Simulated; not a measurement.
Molecular dynamics of Cu3SbS4

The input (input.yaml):

```yaml
accuracy: low
crystal:
  lattice:
    - [5.4338, 0.0, 0.0]
    - [0.0, 5.4338, 0.0]
    - [0.0, 0.0, 10.8676]
  atoms:
    - { symbol: Cu, position: [0.0, 0.5, 0.25] }
    - { symbol: Cu, position: [0.5, 0.0, 0.25] }
    - { symbol: Cu, position: [0.0, 0.0, 0.5] }
    - { symbol: Sb, position: [0.0, 0.0, 0.0] }
    - { symbol: S, position: [0.25, 0.25, 0.125] }
    - { symbol: S, position: [0.75, 0.25, 0.375] }
    - { symbol: S, position: [0.25, 0.25, 0.625] }
    - { symbol: S, position: [0.25, 0.75, 0.375] }
    - { symbol: Cu, position: [0.5, 0.0, 0.75] }
    - { symbol: Cu, position: [0.0, 0.5, 0.75] }
    - { symbol: Cu, position: [0.5, 0.5, 0.0] }
    - { symbol: Sb, position: [0.5, 0.5, 0.5] }
    - { symbol: S, position: [0.75, 0.75, 0.625] }
    - { symbol: S, position: [0.25, 0.75, 0.875] }
    - { symbol: S, position: [0.75, 0.75, 0.125] }
    - { symbol: S, position: [0.75, 0.25, 0.875] }
basis:
  ecutwfc: 420.0
kpoints:
  mp_grid: { grid: [2, 2, 1] }
hamiltonian:
  xc: pbe
scf:
  occupations: { method: fermi_dirac, width: 0.05 }
  lower_state_search: "off"
md:
  timestep: 3.0
  n_steps: 50
  ensemble: npt_langevin
  temperature: 700.0
  initial_velocities: maxwell_boltzmann
  seed: 873281
  friction: 0.005
  pressure: 5.0
  fix_cell: [shape]
```

Run as:

```bash
$ dft run input.yaml --threads 1 --pin off --max-ram 3072MiB --backend cpu --events-out ev --progress --plain --runs-dir out
```

It starts from an unrelaxed structure (largest force component 0.86 eV/Å).

Output, in part (step lines):

```
md step     0: t =     0.00 fs  T =   656.2 K  F+E_penalty+E_count = -59939.05399559 eV  E_kin = 1.357230 eV  conserved = -59928.03104598 eV  P_inst = 2.4682 GPa  V = 320.8787 Å³  selection 1  (10 SCF iters)
md step     1: t =     3.00 fs  T =   719.2 K  F+E_penalty+E_count = -59939.04655717 eV  E_kin = 1.487371 eV  conserved = -59928.03125808 eV  P_inst = 2.5308 GPa  V = 320.8459 Å³  selection 1  (11 SCF iters)
md step     2: t =     6.00 fs  T =   746.0 K  F+E_penalty+E_count = -59939.03619050 eV  E_kin = 1.542880 eV  conserved = -59928.03151839 eV  P_inst = 2.5988 GPa  V = 320.7254 Å³  selection 1  (11 SCF iters)
md step     3: t =     9.00 fs  T =   750.2 K  F+E_penalty+E_count = -59939.02910475 eV  E_kin = 1.551636 eV  conserved = -59928.03106871 eV  P_inst = 2.6644 GPa  V = 320.5681 Å³  selection 1  (11 SCF iters)
md step     4: t =    12.00 fs  T =   802.8 K  F+E_penalty+E_count = -59939.02887903 eV  E_kin = 1.660344 eV  conserved = -59928.03120046 eV  P_inst = 2.7713 GPa  V = 320.4018 Å³  selection 1  (12 SCF iters)
md step     5: t =    15.00 fs  T =   809.4 K  F+E_penalty+E_count = -59939.04577020 eV  E_kin = 1.673896 eV  conserved = -59928.03081149 eV  P_inst = 2.8852 GPa  V = 320.1504 Å³  selection 1  (9 SCF iters)
md step     6: t =    18.00 fs  T =   823.7 K  F+E_penalty+E_count = -59939.08712355 eV  E_kin = 1.703557 eV  conserved = -59928.03077795 eV  P_inst = 3.0453 GPa  V = 319.8412 Å³  selection 1  (9 SCF iters)
md step     7: t =    21.00 fs  T =   883.3 K  F+E_penalty+E_count = -59939.13847752 eV  E_kin = 1.826728 eV  conserved = -59928.03175300 eV  P_inst = 3.2488 GPa  V = 319.4662 Å³  selection 1  (9 SCF iters)
md step     8: t =    24.00 fs  T =   921.1 K  F+E_penalty+E_count = -59939.18354203 eV  E_kin = 1.905067 eV  conserved = -59928.03280622 eV  P_inst = 3.3977 GPa  V = 319.0644 Å³  selection 1  (9 SCF iters)
md step     9: t =    27.00 fs  T =   917.3 K  F+E_penalty+E_count = -59939.21027648 eV  E_kin = 1.897110 eV  conserved = -59928.03379800 eV  P_inst = 3.4666 GPa  V = 318.6305 Å³  selection 1  (7 SCF iters)
md step    10: t =    30.00 fs  T =   876.7 K  F+E_penalty+E_count = -59939.20334836 eV  E_kin = 1.813169 eV  conserved = -59928.03413113 eV  P_inst = 3.4852 GPa  V = 318.1407 Å³  selection 1  (9 SCF iters)
md step    11: t =    33.00 fs  T =   851.2 K  F+E_penalty+E_count = -59939.15212708 eV  E_kin = 1.760331 eV  conserved = -59928.03437235 eV  P_inst = 3.5130 GPa  V = 317.6858 Å³  selection 1  (6 SCF iters)
md step    12: t =    36.00 fs  T =   838.3 K  F+E_penalty+E_count = -59939.06299326 eV  E_kin = 1.733822 eV  conserved = -59928.03325193 eV  P_inst = 3.5603 GPa  V = 317.2809 Å³  selection 1  (8 SCF iters)
md step    13: t =    39.00 fs  T =   729.1 K  F+E_penalty+E_count = -59938.95240564 eV  E_kin = 1.507815 eV  conserved = -59928.03171319 eV  P_inst = 3.5500 GPa  V = 316.8824 Å³  selection 1  (7 SCF iters)
md step    14: t =    42.00 fs  T =   618.9 K  F+E_penalty+E_count = -59938.84088604 eV  E_kin = 1.279992 eV  conserved = -59928.03016696 eV  P_inst = 3.5553 GPa  V = 316.4340 Å³  selection 1  (7 SCF iters)
md step    15: t =    45.00 fs  T =   575.4 K  F+E_penalty+E_count = -59938.75100126 eV  E_kin = 1.189980 eV  conserved = -59928.02955263 eV  P_inst = 3.6070 GPa  V = 315.9279 Å³  selection 1  (7 SCF iters)
md step    16: t =    48.00 fs  T =   569.0 K  F+E_penalty+E_count = -59938.68867339 eV  E_kin = 1.176810 eV  conserved = -59928.03002573 eV  P_inst = 3.6805 GPa  V = 315.3373 Å³  selection 1  (7 SCF iters)
md step    17: t =    51.00 fs  T =   536.5 K  F+E_penalty+E_count = -59938.65631053 eV  E_kin = 1.109487 eV  conserved = -59928.03052798 eV  P_inst = 3.7012 GPa  V = 314.7385 Å³  selection 1  (7 SCF iters)
md step    18: t =    54.00 fs  T =   540.5 K  F+E_penalty+E_count = -59938.65084309 eV  E_kin = 1.117742 eV  conserved = -59928.03146702 eV  P_inst = 3.6925 GPa  V = 314.1984 Å³  selection 1  (7 SCF iters)
md step    19: t =    57.00 fs  T =   531.0 K  F+E_penalty+E_count = -59938.65079174 eV  E_kin = 1.098174 eV  conserved = -59928.03116987 eV  P_inst = 3.6486 GPa  V = 313.7370 Å³  selection 1  (7 SCF iters)
md step    20: t =    60.00 fs  T =   510.7 K  F+E_penalty+E_count = -59938.64550457 eV  E_kin = 1.056248 eV  conserved = -59928.03105153 eV  P_inst = 3.6112 GPa  V = 313.2822 Å³  selection 1  (9 SCF iters)
md step    21: t =    63.00 fs  T =   602.1 K  F+E_penalty+E_count = -59938.63573723 eV  E_kin = 1.245201 eV  conserved = -59928.03185772 eV  P_inst = 3.6615 GPa  V = 312.7837 Å³  selection 1  (7 SCF iters)
md step    22: t =    66.00 fs  T =   634.3 K  F+E_penalty+E_count = -59938.61308191 eV  E_kin = 1.311819 eV  conserved = -59928.03201397 eV  P_inst = 3.6840 GPa  V = 312.2909 Å³  selection 1  (7 SCF iters)
md step    23: t =    69.00 fs  T =   616.0 K  F+E_penalty+E_count = -59938.57650359 eV  E_kin = 1.273923 eV  conserved = -59928.03163342 eV  P_inst = 3.7025 GPa  V = 311.8014 Å³  selection 1  (7 SCF iters)
md step    24: t =    72.00 fs  T =   567.2 K  F+E_penalty+E_count = -59938.53177615 eV  E_kin = 1.173075 eV  conserved = -59928.03150341 eV  P_inst = 3.7349 GPa  V = 311.2807 Å³  selection 1  (7 SCF iters)
md step    25: t =    75.00 fs  T =   510.5 K  F+E_penalty+E_count = -59938.47991252 eV  E_kin = 1.055890 eV  conserved = -59928.03098964 eV  P_inst = 3.7930 GPa  V = 310.7358 Å³  selection 1  (7 SCF iters)
md step    26: t =    78.00 fs  T =   496.8 K  F+E_penalty+E_count = -59938.41703271 eV  E_kin = 1.027393 eV  conserved = -59928.03133460 eV  P_inst = 3.9180 GPa  V = 310.1382 Å³  selection 1  (6 SCF iters)
md step    27: t =    81.00 fs  T =   468.6 K  F+E_penalty+E_count = -59938.34060474 eV  E_kin = 0.969162 eV  conserved = -59928.03048089 eV  P_inst = 4.0833 GPa  V = 309.4500 Å³  selection 1  (7 SCF iters)
md step    28: t =    84.00 fs  T =   419.7 K  F+E_penalty+E_count = -59938.27432067 eV  E_kin = 0.867960 eV  conserved = -59928.02973370 eV  P_inst = 4.2248 GPa  V = 308.7666 Å³  selection 1  (7 SCF iters)
md step    29: t =    87.00 fs  T =   423.3 K  F+E_penalty+E_count = -59938.23002333 eV  E_kin = 0.875456 eV  conserved = -59928.02980401 eV  P_inst = 4.3866 GPa  V = 308.0792 Å³  selection 1  (7 SCF iters)
md step    30: t =    90.00 fs  T =   428.2 K  F+E_penalty+E_count = -59938.21269302 eV  E_kin = 0.885546 eV  conserved = -59928.02958976 eV  P_inst = 4.5460 GPa  V = 307.3551 Å³  selection 1  (9 SCF iters)
md step    31: t =    93.00 fs  T =   438.4 K  F+E_penalty+E_count = -59938.23022222 eV  E_kin = 0.906760 eV  conserved = -59928.02978678 eV  P_inst = 4.6798 GPa  V = 306.6307 Å³  selection 1  (8 SCF iters)
md step    32: t =    96.00 fs  T =   452.2 K  F+E_penalty+E_count = -59938.27078585 eV  E_kin = 0.935236 eV  conserved = -59928.03029373 eV  P_inst = 4.7775 GPa  V = 305.9380 Å³  selection 1  (7 SCF iters)
md step    33: t =    99.00 fs  T =   496.5 K  F+E_penalty+E_count = -59938.32321361 eV  E_kin = 1.026832 eV  conserved = -59928.03062254 eV  P_inst = 4.8605 GPa  V = 305.3109 Å³  selection 1  (7 SCF iters)
md step    34: t =   102.00 fs  T =   560.9 K  F+E_penalty+E_count = -59938.38418697 eV  E_kin = 1.160101 eV  conserved = -59928.03147363 eV  P_inst = 4.9360 GPa  V = 304.7199 Å³  selection 1  (7 SCF iters)
md step    35: t =   105.00 fs  T =   606.6 K  F+E_penalty+E_count = -59938.43444793 eV  E_kin = 1.254609 eV  conserved = -59928.03157255 eV  P_inst = 5.0134 GPa  V = 304.0981 Å³  selection 1  (7 SCF iters)
md step    36: t =   108.00 fs  T =   633.7 K  F+E_penalty+E_count = -59938.46822875 eV  E_kin = 1.310555 eV  conserved = -59928.03179437 eV  P_inst = 5.1051 GPa  V = 303.4422 Å³  selection 1  (7 SCF iters)
md step    37: t =   111.00 fs  T =   624.7 K  F+E_penalty+E_count = -59938.48248320 eV  E_kin = 1.291998 eV  conserved = -59928.03180213 eV  P_inst = 5.2271 GPa  V = 302.7047 Å³  selection 1  (7 SCF iters)
md step    38: t =   114.00 fs  T =   621.1 K  F+E_penalty+E_count = -59938.47484608 eV  E_kin = 1.284507 eV  conserved = -59928.03174174 eV  P_inst = 5.4050 GPa  V = 301.9205 Å³  selection 1  (7 SCF iters)
md step    39: t =   117.00 fs  T =   609.2 K  F+E_penalty+E_count = -59938.45668682 eV  E_kin = 1.259835 eV  conserved = -59928.03148305 eV  P_inst = 5.5793 GPa  V = 301.1690 Å³  selection 1  (7 SCF iters)
md step    40: t =   120.00 fs  T =   597.1 K  F+E_penalty+E_count = -59938.42591885 eV  E_kin = 1.234912 eV  conserved = -59928.03140389 eV  P_inst = 5.7571 GPa  V = 300.4491 Å³  selection 1  (9 SCF iters)
md step    41: t =   123.00 fs  T =   597.9 K  F+E_penalty+E_count = -59938.38147999 eV  E_kin = 1.236556 eV  conserved = -59928.03151295 eV  P_inst = 5.9676 GPa  V = 299.7453 Å³  selection 1  (7 SCF iters)
md step    42: t =   126.00 fs  T =   595.7 K  F+E_penalty+E_count = -59938.32863841 eV  E_kin = 1.232035 eV  conserved = -59928.03125055 eV  P_inst = 6.1746 GPa  V = 299.1115 Å³  selection 1  (7 SCF iters)
md step    43: t =   129.00 fs  T =   594.0 K  F+E_penalty+E_count = -59938.27014005 eV  E_kin = 1.228407 eV  conserved = -59928.03113549 eV  P_inst = 6.3771 GPa  V = 298.5611 Å³  selection 1  (7 SCF iters)
md step    44: t =   132.00 fs  T =   548.8 K  F+E_penalty+E_count = -59938.20378384 eV  E_kin = 1.135019 eV  conserved = -59928.03056055 eV  P_inst = 6.5798 GPa  V = 298.0132 Å³  selection 1  (7 SCF iters)
md step    45: t =   135.00 fs  T =   532.6 K  F+E_penalty+E_count = -59938.13683810 eV  E_kin = 1.101526 eV  conserved = -59928.03026650 eV  P_inst = 6.8098 GPa  V = 297.5109 Å³  selection 1  (7 SCF iters)
md step    46: t =   138.00 fs  T =   528.1 K  F+E_penalty+E_count = -59938.08643458 eV  E_kin = 1.092175 eV  conserved = -59928.02987054 eV  P_inst = 7.0165 GPa  V = 297.0836 Å³  selection 1  (7 SCF iters)
md step    47: t =   141.00 fs  T =   545.0 K  F+E_penalty+E_count = -59938.05478395 eV  E_kin = 1.127126 eV  conserved = -59928.03010486 eV  P_inst = 7.2188 GPa  V = 296.6969 Å³  selection 1  (7 SCF iters)
md step    48: t =   144.00 fs  T =   549.3 K  F+E_penalty+E_count = -59938.03799639 eV  E_kin = 1.135976 eV  conserved = -59928.03002763 eV  P_inst = 7.4141 GPa  V = 296.2615 Å³  selection 1  (7 SCF iters)
md step    49: t =   147.00 fs  T =   561.7 K  F+E_penalty+E_count = -59938.04002970 eV  E_kin = 1.161738 eV  conserved = -59928.03021296 eV  P_inst = 7.6077 GPa  V = 295.7647 Å³  selection 1  (7 SCF iters)
md step    50: t =   150.00 fs  T =   605.9 K  F+E_penalty+E_count = -59938.06469676 eV  E_kin = 1.253072 eV  conserved = -59928.03085975 eV  P_inst = 7.7857 GPa  V = 295.3035 Å³  selection 1  (9 SCF iters)
```

The run went to its last step. The conserved energy stayed within 0.21 meV per atom of its start (net change 0.012 meV per atom), so the integration is sound. The mean temperature of the second half is 23 % below the set value. A run of 0.15 ps of so small a system gives no equilibrium averages. Limits of this set-up: coarse k mesh, low accuracy level. The cell's volume went from 321 to 295 Å³.

Mean squared displacements from the first frame to the last, about the centre of mass, the cell's change included: Cu 0.11 Å², Sb 0.12 Å², S 0.12 Å².

Last frame:

```xyz
16
Lattice="5.2854 0.0000 0.0000 0.0000 5.2854 0.0000 0.0000 0.0000 10.5708" Properties=species:S:1:pos:R:3
Cu 0.076 2.527 2.284
Cu 2.509 0.050 2.912
Cu 0.256 0.034 5.210
Sb 0.058 -0.055 0.326
S 1.767 1.443 1.228
S 4.021 1.120 3.981
S 1.614 1.400 6.670
S 1.302 3.765 3.956
Cu 2.792 -0.122 7.997
Cu 0.131 2.678 7.859
Cu 2.836 2.326 -0.522
Sb 2.955 2.680 5.263
S 4.357 4.109 6.641
S 1.491 3.895 9.233
S 3.580 3.821 1.510
S 4.241 1.105 8.998
```

Time of the run: 7.9 min on 1 thread of Arm Neoverse V1, on a shared host, peak memory 0.73 GiB.
